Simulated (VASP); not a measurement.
# AlAs (F-43m) in VASP: further runs

Runs on AlAs. Level: PBE. Tasks: dielectric tensor.

Program: VASP 6.6.1. These are calculated values, not measurements. Logs are shortened: lines on timing, memory, paths and dates and some standing lists are left out, and cuts for length are marked.

### Step 1. The structure

It takes space group F-43m (No. 216, cubic). Conventional cell: a = 5.661 Å, b = 5.661 Å, c = 5.661 Å, α = 90.00°, β = 90.00°, γ = 90.00°. As (site symmetry -43m) has 4 Al at 2.45 Å as nearest neighbours. Around Al (site symmetry -43m) lie 4 As at 2.45 Å.

### Step 2. Dielectric tensor, PBE

The input, INCAR:

```
SYSTEM = AlAs
  ALGO = Normal
  EDIFF = 1E-8
  ENCUT = 600
  GGA = PE
  ISIF = 2
  ISMEAR = 0
  LASPH = .TRUE.
  LCHARG = .FALSE.
  LEPSILON = .TRUE.
  LREAL = .FALSE.
  LWAVE = .FALSE.
  NELM = 100
  PREC = Accurate
  SIGMA = 0.01
```

The input, KPOINTS:

```
k-points
0
G
  5 5 5
  0 0 0
```

The input, POSCAR:

```
AlAs
1.0
    0.0000000000      2.8304000000      2.8304000000
    2.8304000000      0.0000000000      2.8304000000
    2.8304000000      2.8304000000      0.0000000000
As Al
1 1
Direct
    0.7500000000      0.7500000000      0.7500000000
    0.0000000000      0.0000000000      0.0000000000
```

Potentials or basis: VASP PAW PBE potentials, release 64 (As, Al).

Command:

```sh
$ cat potpaw_PBE.64/As/POTCAR potpaw_PBE.64/Al/POTCAR > POTCAR
$ mpirun -np 1 vasp_std > vasp.out
```

OUTCAR:

```text
SYSTEM = AlAs
   EDIFF = 1E-8
   ENCUT = 600
   GGA = PE
   ISIF = 2
   ISMEAR = 0
   LASPH = .TRUE.
   LEPSILON = .TRUE.
   LREAL = .FALSE.
   NELM = 100
   PREC = Accurate

 Found     10 irreducible k-points:

 Following reciprocal coordinates:
            Coordinates               Weight
  0.000000  0.000000  0.000000      1.000000
  0.200000  0.000000  0.000000      8.000000
  0.400000  0.000000  0.000000      8.000000
  0.200000  0.200000  0.000000      6.000000
  0.400000  0.200000  0.000000     24.000000
 -0.400000  0.200000  0.000000     24.000000
   k-points           NKPTS =     10   k-points in BZ     NKDIM =     10   number of bands    NBANDS=      8
   number of dos      NEDOS =    301   number of ions     NIONS =      2
   total plane-waves  NPLWV =  32768
   dimension x,y,z NGX =    32 NGY =   32 NGZ =   32
   dimension x,y,z NGXF=    64 NGYF=   64 NGZF=   64
   ions per type =               1   1
   NGX,Y,Z   is equivalent  to a cutoff of  13.29, 13.29, 13.29 a.u.
   NGXF,Y,Z  is equivalent  to a cutoff of  26.58, 26.58, 26.58 a.u.
 SYSTEM =  AlAs
   PREC   = accura    normal or accurate (medium, high low for compatibility)
   ISTART =      0    job   : 0-new  1-cont  2-samecut
   ICHARG =      2    charge: 1-file 2-atom 10-const
   ISPIN  =      1    spin polarized calculation?
   LNONCOLLINEAR =      F non collinear calculations
   LSORBIT =      F    spin-orbit coupling
   LASPH  =      T    aspherical Exc in radial PAW
   ENCUT  =  600.0 eV  44.10 Ry    6.64 a.u.   7.99  7.99  7.99*2*pi/ulx,y,z
   NELM   =    100;   NELMIN=  2; NELMDL= -5     # of ELM steps
   EDIFF  = 0.1E-07   stopping-criterion for ELM
   LREAL  =      F    real-space projection
   EDIFFG = 0.1E-06   stopping-criterion for IOM
   NSW    =      0    number of steps for IOM
   IBRION =     -1    ionic relax: 0-MD 1-quasi-New 2-CG
   NFREE  =      0    steps in history (QN), initial steepest desc. (CG)
   ISIF   =      2    stress and relaxation
   ISYM   =      2    0-nonsym 1-usesym 2-fastsym
   POTIM  = 0.5000    time-step for ionic-motion
   TEBEG  =    0.0;   TEEND  =   0.0 temperature during run
   PSTRESS=    0.0 pullay stress
   NELECT =       8.0000    total number of electrons
   NUPDOWN=      -1.0000    fix difference up-down
   EMIN   =  10.00;   EMAX   =-10.00  energy-range for DOS
   EFERMI =   0.00;   METHOD = LEGACY
   ISMEAR =     0;   SIGMA  =   0.01  broadening in eV -4-tet -1-fermi 0-gaus
   EFERMI_NEDOS =   21; number of points for ismear=-14 and -15
   IALGO  =     38    algorithm
[... 118 lines left out ...]
      4.24560      4.24560      4.24560         0.000000     -0.000000     -0.000000
      0.00000      0.00000      0.00000        -0.000000      0.000000      0.000000
 -----------------------------------------------------------------------------------
    total drift:                                0.000000      0.000000      0.000000

  FREE ENERGIE OF THE ION-ELECTRON SYSTEM (eV)
  ---------------------------------------------------
  free  energy   TOTEN  =        -9.3390665057 eV

  energy  without entropy=       -9.3390665057  energy(sigma->0) =       -9.33906651

 HEAD OF MICROSCOPIC STATIC DIELECTRIC TENSOR (INDEPENDENT PARTICLE, excluding Hartree and local field effects)
 ------------------------------------------------------
          12.991811    -0.000000     0.000000
          -0.000000    12.991811     0.000000
          -0.000000     0.000000    12.991811
 ------------------------------------------------------

 Free energy of the ion-electron system (eV)
  ---------------------------------------------------
  ---------------------------------------------------
  free energy    TOTEN  =        -1.57529180 eV

  energy without entropy =       -1.57529180

------------------------ aborting loop because EDIFF is reached ----------------------------------------

--------------------------------------- Ionic step        2  -------------------------------------------

------------------------ aborting loop because EDIFF is reached ----------------------------------------

--------------------------------------- Ionic step        3  -------------------------------------------

 Free energy of the ion-electron system (eV)
  ---------------------------------------------------
  ---------------------------------------------------
  free energy    TOTEN  =        -1.57529282 eV

  energy without entropy =       -1.57529282

------------------------ aborting loop because EDIFF is reached ----------------------------------------

 PIEZOELECTRIC TENSOR FIELD DIRECTION 3  (e Angst)
 -----------------------------------------------------------------------------
     0.00080  2.03770  0.00000           (  0.00000 -0.05265  0.00000)
     2.03770  0.00080  0.00000           ( -0.05265  0.00000  0.00000)
     0.00000  0.00000 -0.00244           (  0.00000  0.00000 -0.00000)

 PIEZOELECTRIC TENSOR FIELD DIRECTION 3  (C/m^2)
 -----------------------------------------------------------------------------
     0.00028  0.71991  0.00000
     0.71991  0.00028  0.00000
     0.00000  0.00000 -0.00086

 MACROSCOPIC STATIC DIELECTRIC TENSOR (including local field effects in DFT)
 ------------------------------------------------------
          12.432318     0.000000    -0.000000
           0.000000    12.432318    -0.000000
           0.000000     0.000000    12.432318
 ------------------------------------------------------

 PIEZOELECTRIC TENSOR (including local field effects)  for field in x, y, z        (e  Angst)
          XX          YY          ZZ          XY          YZ          ZX
  --------------------------------------------------------------------------------
  x    -0.00000    -0.00000    -0.00000     0.00000     2.04912     0.00000
  y    -0.00000     0.00000    -0.00000     0.00000     0.00000     2.04912
  z     0.00000     0.00000     0.00000     2.04912     0.00000    -0.00000

 PIEZOELECTRIC TENSOR (including local field effects)  for field in x, y, z        (C/m^2)
          XX          YY          ZZ          XY          YZ          ZX
  --------------------------------------------------------------------------------
  x    -0.00000    -0.00000    -0.00000     0.00000     0.72394     0.00000
  y    -0.00000     0.00000    -0.00000     0.00000     0.00000     0.72394
  z     0.00000     0.00000     0.00000     0.72394     0.00000    -0.00000

 BORN EFFECTIVE CHARGES (including local field effects) (in |e|, cummulative output)
 ---------------------------------------------------------------------------------
 ion    1
    1    -2.35849     0.00000     0.00000
    2     0.00000    -2.35849     0.00000
    3     0.00000     0.00000    -2.35849
 ion    2
    1     2.35849     0.00000     0.00000
    2     0.00000     2.35849     0.00000
    3     0.00000     0.00000     2.35849
```

stdout:

```text
POSCAR found type information on POSCAR AsAl
 POSCAR found :  2 types and       2 ions
 scaLAPACK will be used
 LDA part: xc-table for (Slater+PW92), standard interpolation
 POSCAR, INCAR and KPOINTS ok, starting setup
 FFT: planning ... GRIDC
 FFT: planning ... GRID_SOFT
 FFT: planning ... GRID
 WAVECAR not read
 entering main loop
 Linear response reoptimize wavefunctions to high precision
 Linear response G [H, r] |phi>, progress :
  Direction:   1
 Linear response G [H, r] |phi>, progress :
  Direction:   2
 Linear response G [H, r] |phi>, progress :
  Direction:   3
 Linear response to external field (no local field effect), progress :
  Direction:   1
 dielectric tensor                  component  1 :    15.545     7.745     2.066
 Linear response to external field (no local field effect), progress :
  Direction:   2
 dielectric tensor                  component  2 :     7.745    15.589    -2.122
 Linear response to external field (no local field effect), progress :
  Direction:   3
 dielectric tensor                  component  3 :     2.067    -2.123     7.842
 Linear response to external field, progress :
  Direction:   1
 dielectric tensor                  component  1 :    12.432     4.482     1.210
 Linear response to external field, progress :
  Direction:   2
 dielectric tensor                  component  2 :     4.480    12.432     1.134
 Linear response to external field, progress :
  Direction:   3
 dielectric tensor                  component  3 :     3.096     2.596    12.432
 Born effective charges drift removed
```

Wall time 32 s (1 thread of Intel Xeon 6975P-C (Granite Rapids), shared host); peak memory 0.2 GiB.

The run converged, but some of its settings lie outside the range that counts as converged, so its numbers aren't taken as properties of the crystal.

Results:

```yaml
Band_gap_on_the_k_mesh: 1.64 eV, indirect (least direct gap 2.06 eV)
Electronic_dielectric_tensor_diagonal: 12.43
Born_charges_mean_of_the_diagonal: As -2.36; Al +2.36 e
```

Caveat: an odd mesh through Γ misses points on the zone boundary, where band edges often lie.

[end of part 1 of 2]
